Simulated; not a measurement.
LuF3

Computed with an electronic-structure code (plane waves, PAW, 420 eV cutoff): HSE06, scalar-relativistic, no spin polarisation, 6×6×4 k-mesh, Gaussian smearing of 0.05 eV; PAW files: the program's generated set soft_2.

```cif
data_structure
_symmetry_space_group_name_H-M 'P-3m1'
_symmetry_Int_Tables_number 164
_cell_length_a 3.8967
_cell_length_b 3.8967
_cell_length_c 4.2845
_cell_angle_alpha 90.000
_cell_angle_beta 90.000
_cell_angle_gamma 120.000
_cell_volume 56.34
loop_
_atom_site_label
_atom_site_type_symbol
_atom_site_symmetry_multiplicity
_atom_site_Wyckoff_symbol
_atom_site_fract_x
_atom_site_fract_y
_atom_site_fract_z
_atom_site_occupancy
F1 F 2 d 0.33333 0.66667 0.60425 1
F2 F 1 a 0.00000 0.00000 0.00000 1
Lu1 Lu 1 b 0.00000 0.00000 0.50000 1
```

The chain of runs began from a structure of the Materials Project database, expanded in volume; all values here are this work's own. Such entries can be computed or ordered models and not known phases.

The cell above was scaled in volume, and shape and atoms were relaxed at each volume within its symmetry. Energies are counted from the cell above.

The volume is at zero pressure for this level.

| V (Å³/atom) | ΔE (meV/atom) | P from the stress (GPa) |
| --- | --- | --- |
| 13.522 | 6.26 | 3.81 |
| 13.804 | 1.43 | 1.75 |
| 14.085 | 0.00 | -0.09 |
| 14.367 | 1.75 | -1.81 |
| 14.649 | 6.28 | -3.33 |

Question: Do the energies and the pressures agree? Compare −ΔE/ΔV between neighbouring points (1 meV/Å³ = 0.1602 GPa) with the mean of their pressures.

Answer: 
```
interval (Å³/atom)  −ΔE/ΔV (GPa)  mean P (GPa)
    13.52 to 13.80           2.7           2.8
    13.80 to 14.09           0.8           0.8
    14.09 to 14.37          -1.0          -0.9
    14.37 to 14.65          -2.6          -2.6
```
They differ by 0.05 GPa at most.

Question: What do the two routes give for V0, B0 and B0′?

Answer: A third-order Birch–Murnaghan fit of the energies: V0 = 14.07 Å³/atom, B0 = 89 GPa, B0′ = 4.0. A polynomial of P in ln V, with B = −dP/d ln V at P = 0: V0 = 14.07 Å³/atom, B0 = 89 GPa, B0′ = 3.8.

B0·V0 = 89.1 GPa × 14.07 Å³ = 7.82 eV/atom sets the scale: near the minimum ΔE ≈ ½ B0 V0 x², with x = V/V0 − 1, and a pressure of 0.9 GPa squeezes the volume by about 1 %. At the ends of the curve: x = −3.9 % predicts 5.9 meV/atom and the run gives 6.3; x = +4.1 % predicts 6.7 meV/atom and the run gives 6.3. The lopsidedness is anharmonic: atoms resist being pushed together more than being pulled apart.

No spin–orbit coupling, a notable omission for heavy elements. Pressures of hybrids are less tightly converged.

The two routes give the same equilibrium volume and a bulk modulus of 89 GPa, while B0′ is less firmly fixed because it depends on how the curvature changes over a short volume range. The pressure falls by less with each successive expansion step, so the lattice softens steadily as it opens.

This is the behaviour expected of a largely ionic fluoride. Highly charged Lu³⁺ binds F⁻ strongly, and the short-range repulsion between closed shells rises steeply on compression. The filled 4f shell is compact and contributes little to bonding, so the resistance comes mainly from the Lu–F contacts. The puckered Lu–F1 sheets can also adjust their buckling, which probably takes up part of the strain, whereas the straight Lu–F2–Lu links along c have no such freedom.

Because symmetry holds those links straight, the smooth minimum shows stability against changes of volume only, not against sideways displacement of F2 or conversion to the orthorhombic form familiar for LuF3 at ambient conditions.

Wall times with 4 atoms in the input, where recorded: HSE06 fixed-volume relaxation (4 runs), 79 to 95 s each; HSE06 single point, 3.5 min. They ran on 4 threads of Arm Neoverse V1. Launch command: `dft run input.yaml --threads 4 --pin off --max-ram 8192MiB --backend cpu --events-out ev --progress --plain --runs-dir out`. This isn't a like-for-like benchmark. The hosts were shared with other jobs. The program was a development build.
